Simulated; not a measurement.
Level of theory: DFT PBE, scalar-relativistic, plane waves, PAW. Settings: cutoff 420 eV, Γ-centred meshes spaced at most about 0.3 Å⁻¹, and about 0.25 Å⁻¹ or finer for metals (2π included), Gaussian smearing. No spin polarisation in the final relaxations.

Temperature and zero-point effects are left out. Lower structures may exist.

Question: Order these relaxed structures of Pd₄S by energy, lowest first, with the energy over the lowest of them.
A. Space group P6/mmm (No. 191), hexagonal, a = 4.408 Å, c = 7.059 Å. Pd on a site of symmetry 6mm is surrounded by 1 S at 2.18 Å, 1 Pd at 2.71 Å and 6 Pd at 3.35 Å; around Pd on a site of symmetry -6m2 lie 3 S at 2.55 Å, 3 Pd at 2.55 Å and 6 Pd at 3.35 Å; around S lie 2 Pd at 2.18 Å and 6 Pd at 2.55 Å.
B. Space group P6mm (No. 183), hexagonal, a = 5.152 Å, c = 4.487 Å. Pd on a site of symmetry 6mm has 2 S at 2.21–2.28 Å and 6 Pd at 2.97 Å; Pd on a site of symmetry 2mm has 4 Pd at 2.58 Å, 2 S at 2.68 Å and 2 Pd at 2.97 Å; around S lie 2 Pd at 2.21–2.28 Å and 6 Pd at 2.68 Å.
C. Space group P-42_1c (No. 114), tetragonal, a = 5.183 Å, c = 5.658 Å. Pd has 1 S at 2.36 Å, 1 S at 2.51 Å and 9 Pd at 2.80–2.99 Å; S is surrounded by 4 Pd at 2.36 Å and 4 Pd at 2.51 Å.

Answer: C (0 meV/atom), B (494 meV/atom), A (828 meV/atom). Forms: C P-42_1c; B P6mm; A P6/mmm. Counting Pd atoms around S (those within 1.25 times the shortest such distance or 1.15 times the sum of covalent radii; a plus sign parts nearer from farther groups): C has S 8; B has S 2+6; A has S 2+6.

The P-42_1c cell at 15.2 Å³/atom was relaxed from a Materials Project cell. Cells relaxed within their symmetry can be saddle points. Some candidate types were left out of the draw beforehand, so a known form may be missing.

Time and hardware: 3 of the runs behind this (PBE cell relaxation; inputs of 5 to 10 atoms) took 81 s to 9.5 min of wall time each, on one thread of Intel Xeon at 2.7 GHz. Launch command: `dft run input.yaml --threads 1 --pin off --max-ram 2560MiB --backend cpu --events-out ev --progress --plain --runs-dir out`. The hosts were shared, so the times are rough. The program was a development build.
